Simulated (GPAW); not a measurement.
The system is GaN.

```
CELL_PARAMETERS angstrom
0.00000 2.25350 2.25350
2.25350 0.00000 2.25350
2.25350 2.25350 0.00000
ATOMIC_POSITIONS crystal
Ga 0.00000 0.00000 0.00000
N 0.25000 0.25000 0.25000
```

The cell is a database's computed one.

* Program: GPAW 26.7.0
* Task: relaxation of cell and atoms
* Functional: PBEsol
* Dispersion: D4
* Potentials or basis: PAW data sets generated in the run's folder for this functional
* Cutoff: 800 eV
* Basis: pw
* k mesh: 10 × 10 × 10
* Occupations: fermi-dirac, width 0.05 eV
* Spin: no spin polarisation

At the start: pressure 3.5 GPa; volume 11.44 Å³/atom.

Q: How do energy, volume and symmetry change on relaxing?

A: Over 3 steps the energy falls by 2.8 meV/atom and the volume is 11.63 Å³/atom (+1.6 %); space group F-43m (No. 216, to 0.05 Å).

Step by step:
```
step  energy change (eV)  largest force (eV/Å)  pressure (GPa)  volume (Å³)
   1              0.0000                0.0000            3.52        22.89
   2             -0.0028                0.0000            2.33        23.01
   3             -0.0056                0.0000            0.05        23.26
```

Final structure:
```
CELL_PARAMETERS angstrom
0.00000 2.26558 2.26558
2.26558 0.00000 2.26558
2.26558 2.26558 0.00000
ATOMIC_POSITIONS crystal
Ga 0.00000 0.00000 0.00000
N 0.25000 0.25000 0.25000
```

Caveat: the data sets keep Ga 3d, Li 1s and Be 1s frozen, and some such compounds lay over 1.5 % in volume off other programs; the real-space grid changes only in steps as the cell moves.

Run time: the PBEsol+D4 cell relaxation behind this (2 atoms in its input) needed 81 s of wall time on one thread of Arm Neoverse V1. The host was shared with other jobs, which can slow a run.
